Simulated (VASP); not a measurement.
Crystal: NdTe.

```
Nd Te
1.0
     0.00000    3.13100    3.13100
     3.13100    0.00000    3.13100
     3.13100    3.13100    0.00000
Nd Te
1 1
Direct
  0.00000 0.00000 0.00000
  0.50000 0.50000 0.50000
```

- Program: VASP 6.6.1
- Task: relaxation of cell and atoms
- Functional: PBE
- Potentials or basis: VASP PAW PBE potentials, release 64 (Nd, Te)
- Cutoff: 600 eV
- k mesh: 5 × 5 × 5
- Occupations: fermi-dirac, width 0.05 eV
- Spin: collinear spin, ferromagnetic start
- Starting moments: [3.0, 0.0] μB

At the start: pressure 4.7 GPa; volume 30.69 Å³/atom.

Problem. How do energy, volume and symmetry change on relaxing?

Solution. Over 9 steps the energy falls by 39.3 meV/atom and the volume is 33.65 Å³/atom (+9.6 %); space group Fm-3m (No. 225, to 0.05 Å); moment 3.82 μB per cell.

The path:
| step | energy change (eV) | largest force (eV/Å) | pressure (GPa) | volume (Å³) |
| --- | --- | --- | --- | --- |
| 1 | 0.0000 | 0.0000 | 4.70 | 61.39 |
| 2 | -0.0683 | 0.0000 | -1.26 | 69.74 |
| 3 | -0.0785 | 0.0000 | 0.12 | 67.27 |
| 4 | -0.0785 | 0.0000 | -0.17 | 67.48 |
| 5 | -0.0785 | 0.0000 | 0.11 | 67.15 |
| 6 | -0.0786 | 0.0000 | -0.11 | 67.36 |
| 7 | -0.0785 | 0.0000 | 0.18 | 67.25 |
| 8 | -0.0786 | 0.0000 | -0.03 | 67.32 |
| 9 | -0.0786 | 0.0000 | 0.00 | 67.31 |

Final structure:
```yaml
crystal:
  lattice:
    - [0.00000, 3.22858, 3.22858]
    - [3.22858, 0.00000, 3.22858]
    - [3.22858, 3.22858, 0.00000]
  atoms:
    - { symbol: Nd, position: [0.00000, 0.00000, 0.00000] }
    - { symbol: Te, position: [0.50000, 0.50000, 0.50000] }
```

Caveat: the magnetic or orbital state may not be the lowest; without U or exact exchange the f levels are misplaced, which can close gaps and shift moments and volumes.

The PBE cell relaxation behind this (2 atoms in its input) needed 11 min (wall time) on one MPI rank of Intel Xeon Platinum 8175M (Skylake/Cascade Lake). Launch command: `mpirun -np 1 vasp_std > vasp.out`. The host was shared with other jobs.
